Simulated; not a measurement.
The Ta–Be system

Level of theory: DFT PBE, scalar-relativistic, plane waves, PAW. All cells share a 420 eV cutoff and Γ-centred k meshes spaced at most about 0.3 Å⁻¹ (about 0.25 or finer for metals, 2π included). No spin polarisation.

Energies over the elements count from the elements' standard structures at the same level, with no fitted energy shifts.

These are static total energies at zero pressure. For metals, differences of a few meV/atom aren't resolved. These runs have no spin–orbit coupling, which can matter for Ta.

Database cells and invented structures were relaxed alike (other known phases may be missing); the table has the lowest at each composition. Materials Project cells can be hypothetical. The lowest database cell of Ta (-0.001) lies slightly below the reference, and the hull starts from that value.

```tsv
phase	lowest structure	reached from	V (Å³/atom)	ΔE_f (eV/atom)	above hull (eV/atom)	gap on mesh (eV)
Ta2Be	I4/mcm (No. 140)	a Materials Project cell	14.9	-0.165	0.000	0.00
Ta3Be2	P4/mbm (No. 127)	a Materials Project cell	14.2	-0.180	0.000	0.00
TaBe2	Fd-3m (No. 227)	a Materials Project cell	11.6	-0.188	0.033	0.00
TaBe3	R-3m (No. 166)	a Materials Project cell	10.4	-0.234	0.000	0.00
Ta2Be17	R-3m (No. 166)	a Materials Project cell	8.8	-0.181	0.000	0.00
TaBe12	I4/mmm (No. 139)	a Materials Project cell	8.6	-0.137	0.000	0.00
```

On the hull of the phases computed: Ta2Be, Ta3Be2, TaBe3, Ta2Be17, TaBe12. The deepest is TaBe3 at -0.234 eV/atom. Within 10 meV/atom of the hull, too near to call: Ta3Be2, TaBe12.

TaBe2 in this cell would release 33 meV/atom by parting into 23.8 % Ta3Be2 + 76.2 % TaBe3 (shares of atoms). Some candidate types were left out of the draw beforehand, so a known form may be missing.
